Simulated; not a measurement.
What is wrong with this input? (SrC₂)

Intended: SrC₂, PBE, plane waves and PAW. The input:

```yaml
crystal:
  lattice:
    - [-2.05715, 2.05715, 3.383]
    - [2.05715, -2.05715, 3.383]
    - [2.05715, 2.05715, -3.383]
  atoms:
    - { symbol: Sr, position: [0.0, 0.0, 0.0] }
    - { symbol: C, position: [0.412, 0.412, 0.0] }
    - { symbol: C, position: [0.588, 0.588, 0.0] }
basis:
  ecutwfc: 130
kpoints:
  mp_grid: { grid: [10, 10, 10] }
hamiltonian:
  xc: pbe
scf:
  occupations: { method: gaussian, width: 0.02 }
output:
  forces: true
  stress: true
  eigenvalues: true
```

From the log (HF is the Harris–Foulkes energy, dr2 the density residual in eV):

```text
Warning: basis.ecutwfc = 130 eV is below the records' recommended 420 eV, and the density's cutoff is lower with it unless basis.ecutrho_ratio is high enough to keep the records' density cutoff: compare with a run at a higher cutoff
Pseudopotential: Sr, paw, valence charge 10, recommended cutoff 420 eV (normal)
Pseudopotential: C, paw, valence charge 4, recommended cutoff 420 eV (normal)
Crystal: 3 atoms, lattice volume = 57.266 Å³
Basis set: ecut = 130 eV, 195 PW (Γ), exchange–correlation on 36×36×36 points (8 copies of the dense FFT grid, shifted against one another)
Bands: 13, of which v1, the nominal top of the filled ones, is band 9 counted from 1 (8 counted from 0)
Symmetry: 16 space group operations
Space group: I4/mmm (ITA 139), of the structure as read, at distance tolerance 3.9e-5 Å
k-points: 102 of 1000
Initial density: superposition of atomic densities, corrected by the library's trained network
SCF iter   1: HF=-4031.672361 eV  Δρ=9.41e-2  dr2=3.20e0
SCF iter   2: HF=-4030.702419 eV  Δρ=3.76e-2  dr2=3.52e-1
SCF iter   3: HF=-4030.646971 eV  Δρ=1.29e-2  dr2=3.53e-2
SCF iter   4: HF=-4030.644511 eV  Δρ=2.21e-3  dr2=1.14e-3
SCF iter   5: HF=-4030.644764 eV  Δρ=1.47e-4  dr2=8.17e-6
SCF iter   6: HF=-4030.645484 eV  Δρ=2.78e-5  dr2=3.21e-7
SCF iter   7: F=-4030.645484 eV  HF=-4030.645484 eV  Δρ=5.41e-6  dr2=9.12e-9
SCF 1 converged in 7 iterations: F = -4030.645484 eV  dr2 = 9.12e-9
SCF converged after 7 iterations
Free energy (F): -4030.645484 eV
E sigma→0 (E₀):  -4030.645484 eV
Fermi energy:    6.086374 eV
--- Forces (eV/Å), atoms counted from 1 ---
  atom   1  Sr     0.00000000    -0.00000000     0.00000000
  atom   2  C      0.00000000    -0.00000000   -11.48202858
  atom   3  C     -0.00000000     0.00000000    11.48202858
--- Stress (GPa, compression-positive) ---
       -2.918556      -0.000000       0.000000
       -0.000000      -2.918556      -0.000000
        0.000000      -0.000000      35.268908
  P = ⅓ Tr σ = 9.8106 GPa (98.106 kbar)
```

Problem. The run converged, but its numbers aren't those of the intended crystal and state. Why?

Solution. The fault is a cutoff far under the potentials' need. The plane waves can't represent the pseudo-wavefunctions. The cure is the recommended cutoff.

Mended input, as a difference:

```diff
 basis:
-  ecutwfc: 130
+  ecutwfc: 420
```

With the mended input the run converges and gives a pressure of 7.05 GPa, a largest force of 6.554 eV/Å, a gap on the mesh of 1.92 eV. The faulty run's energy lay 5.06 eV per atom higher.

Of two timed runs behind this (PBE single point; inputs of 3 atoms), the shorter took 0.76 s of wall time and the longer 3 s, on 2 threads (processor not recorded). The program was a development build.
